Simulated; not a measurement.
## Optical constants of ZrS

Theory: DFT PBE, scalar-relativistic, plane waves, PAW. Settings: 420 eV plane-wave cutoff, Γ-centred 14×14×14 mesh, Fermi-Dirac smearing of 0.15 eV. No spin polarisation.

Equilibrium structure at this level:
```
Zr S
1.0
     0.00000    2.61597    2.61597
     2.61597    0.00000    2.61597
     2.61597    2.61597    0.00000
Zr S
1 1
Direct
  0.00000 0.00000 0.00000
  0.50000 0.50000 0.50000
```

In a metal these results depend on the k mesh and the smearing. A semilocal functional can close a gap that the real compound has.

Independent-particle response (no local fields, no excitons) on a 22×22×22 mesh, broadened by 0.1 eV; the Drude term is undamped and its weight carries the smearing above, which sets much of it in a semimetal. The run couldn't bound its error over part or most of this range, so small peaks and near ties are unsure. Light polarised along x. ε₁ lacks the small share of bands above those solved.

Q: Tabulate n, κ, the reflectivity and the absorption coefficient against photon energy.

A:
```
E (eV) n      κ     R  α (10⁵ cm⁻¹)
   0.1  0.96  85.71  1.00          8.69
   0.5  1.51  17.92  0.98          9.08
   0.9  0.90  10.17  0.97          9.28
   1.3  0.50   6.93  0.96          9.12
   1.7  0.56   5.03  0.92          8.67
   2.1  0.60   4.00  0.87          8.52
   2.5  0.58   3.23  0.82          8.20
   2.9  0.53   2.52  0.76          7.42
   3.3  0.56   1.87  0.62          6.25
   3.7  0.72   1.21  0.35          4.55
   4.1  1.43   0.62  0.09          2.56
   4.5  2.02   0.76  0.17          3.49
   4.9  2.33   1.01  0.23          5.01
   5.3  2.33   1.26  0.26          6.77
   5.7  2.40   1.41  0.29          8.14
   6.1  2.36   1.60  0.32          9.90
   6.5  2.31   1.83  0.35         12.02
   6.9  2.11   1.86  0.36         13.00
   7.3  2.05   1.97  0.38         14.60
   7.7  1.88   2.00  0.39         15.58
   8.1  1.59   2.02  0.41         16.57
   8.5  1.95   1.75  0.34         15.07
   8.9  1.76   2.26  0.45         20.38
   9.3  1.26   2.45  0.55         23.05
   9.7  0.96   2.22  0.56         21.85
  10.1  0.67   2.04  0.61         20.91
  10.5  0.60   1.70  0.56         18.08
  10.9  0.65   1.57  0.50         17.34
  11.3  0.66   1.54  0.49         17.68
  11.7  0.50   1.34  0.51         15.92
```

Q: Where is the highest local maximum of ε₂ between 0.3 and 12 eV?

A: At 6.5 eV, where ε₂ = 8.4.

Run time: a run of the PBE single point behind this (2 atoms in its input) needed 70 s of wall time on one thread of Arm Neoverse V1, with a peak memory of 1.1 GiB. Command: `dft run input.yaml --threads 1 --pin off --max-ram 3072MiB --backend cpu --events-out ev --progress --plain --runs-dir out`. The host was shared, and the program was a development build.
